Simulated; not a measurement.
EuMg2Bi2:

```xyz
5
Lattice="4.7716 0.0000 0.0000 -2.3858 4.1323 0.0000 0.0000 0.0000 7.8365" Properties=species:S:1:pos:R:3 pbc="T T T"
Bi    0.0000    2.7549    5.8780
Bi    2.3858    1.3774    1.9585
Eu    0.0000    0.0000    0.0000
Mg    0.0000    2.7549    2.9183
Mg    2.3858    1.3774    4.9182
```

Base run:

| Property | Result |
| --- | --- |
| Program | unnamed code |
| Functional | r2SCAN |
| Potentials or basis | built-in PAW |
| Cutoff | 500 eV (not typed: the program's choice for these potentials) |
| k mesh | 5 × 5 × 3 |
| Occupations | fermi-dirac, width 0.05 eV |
| Spin | collinear spin, ferromagnetic start |
| Starting moments | [0.0, 0.0, 7.0, 0.0, 0.0] μB |

Its results: band gap on the k mesh 0.25 eV, indirect (least direct gap 0.33 eV); pressure 0.6 GPa; net moment 7.00 μB per cell; site moments Bi -0.02; Eu +6.95; Mg -0.01 μB; largest force 0.030 eV/Å.

Q: The run is repeated on the same cell with these changes: hubbard terms from none to Eu f U = 6 eV; hubbard projectors from none to ortho-atomic (the default). What comes out?

A: Band gap on the k mesh 0.85 eV, indirect (least direct gap 0.93 eV); pressure 0.9 GPa; net moment 7.00 μB per cell; site moments Bi -0.02; Eu +6.98; Mg -0.01 μB; largest force 0.025 eV/Å.

The U term pushes filled and empty states of the shell apart.

Caveats: the magnetic or orbital state may not be the lowest; odd divisions of the mesh miss points on the zone boundary, where band edges often lie, so the gap on the mesh can be too wide; spin-orbit coupling is left out, which as a rule narrows the gap of such compounds by several tenths of an eV; the PAW data sets come from PBE, with cores solved anew for the run's functional, which leaves a small shift of forces and pressure; without U or exact exchange the f levels are misplaced, which can close gaps and shift moments and volumes (some runs); the density of states is complete only up to the lowest level of the last band computed (some runs).

A k mesh can miss the band edges.

Of two timed runs behind this (inputs of 5 atoms), the shorter took 23 s of wall time and the longer 34 s, on 2 threads of Arm Neoverse V2. Of these: r2SCAN single point, 23 s. Launch command: `dft run input.yaml --threads 2 --pin off --max-ram 5632MiB --backend cpu --events-out ev --progress --plain --runs-dir out`. The hosts were shared, and the program was a development build.
